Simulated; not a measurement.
# Polymorphs and borrowed structures of RbCaH₃

RbCaH₃ was placed in 5 structures, taken from a database of computed structures, borrowed from other compounds or built from prototypes, and relaxed with PBEsol and then r2SCAN+rVV10 in a PAW code, symmetry kept. Energies are static, from a final single point; gaps are the least over its mesh and special points. Computed values for non-magnetic cells; some structures come from databases, others from prototypes and may be hypothetical.

```csv
start,ends in,volume (Å³/atom),"energy, r2SCAN+rVV10 (meV/atom)","gap, r2SCAN+rVV10 (eV)",shaken (PBEsol)
database cell Pm-3m (5 atoms),Pm-3m,18.12,0,3.71,returns (10 atoms)
NaNbO3 type (No. 161),Pm-3m,18.15,0,3.71,not tested
NaNbO3 type (No. 148),R-3,20.44,59,3.80,not tested
BiSbTe3 type (No. 160),R3m,16.70,119,2.47,falls 33 meV
KVCl3 type (No. 194),P6_3/mmc,21.58,139,3.70,not tested
```
Energies count from the lowest cell; the last column tells what a randomly displaced small cell does when relaxed without symmetry, which tests only the distortions that fit it.

Of the symmetric cells the lowest is the one started from database cell Pm-3m (5 atoms), which ends in Pm-3m (No. 221), 59 meV an atom below the next (NaNbO3 type (No. 148)). Other structures, not tried here, could lie lower.

The start from NaNbO3 type (No. 161) relaxes into the same structure as database cell Pm-3m (5 atoms). The falls are PBEsol's, in meV an atom on the shaken cell's own mesh; a cell that falls isn't a minimum, and its place in the table may change once it distorts.

The cells in order of energy (the first three):
- database cell Pm-3m (5 atoms): Pm-3m, 18.12 Å³ an atom. Around Rb lie 12 H at 3.18 Å; around Ca lie 6 H at 2.25 Å; around H lie 2 Ca at 2.25 Å and 4 Rb at 3.18 Å.
- NaNbO3 type (No. 148): R-3, 20.44 Å³ an atom. Rb has 6 H at 2.81–2.97 Å; Ca has 6 H at 2.27–2.30 Å; H has 2 Ca at 2.27–2.30 Å and 2 Rb at 2.81–2.97 Å.
- BiSbTe3 type (No. 160): R3m, 16.70 Å³ an atom. Around Ca lie 9 H at 2.16–2.68 Å; around Rb lie 7 H at 2.78–3.16 Å; around H lie 3 H at 2.58 Å and 3 Ca at 2.67 Å and 3 Rb at 2.78 Å; around H lie 3 Ca at 2.68 Å and 3 H at 2.77 Å and 3 Rb at 2.94 Å; around H lie 3 Ca at 2.16 Å and 6 H at 2.58–2.77 Å and 1 Rb at 3.16 Å.

The lowest symmetric cell:
```
Rb Ca H
1.0
     4.49142    0.00000    0.00000
     0.00000    4.49142    0.00000
     0.00000    0.00000    4.49142
Rb Ca H
1 1 3
Direct
  0.00000 0.00000 0.00000
  0.50000 0.50000 0.50000
  0.50000 0.00000 0.50000
  0.50000 0.50000 0.00000
  0.00000 0.50000 0.50000
```

Wall-clock times with 5 to 10 atoms in the input: r2SCAN+rVV10 single point (5 runs), 5.4 to 30 s each; PBEsol relaxation (7 runs), 2.8 s to 5.4 min each; r2SCAN+rVV10 relaxation (5 runs), 11 to 78 s each. They ran on 2 to 4 threads of Arm Neoverse V1 or Arm Neoverse V2. Launch command of the longest: `dft run input.yaml --threads 2 --pin off --max-ram 2211MiB --backend cpu --events-out ev --progress --plain --runs-dir out`. Each time covers all that its run computed. The hosts were shared, so the times are rough. The program was a development build.
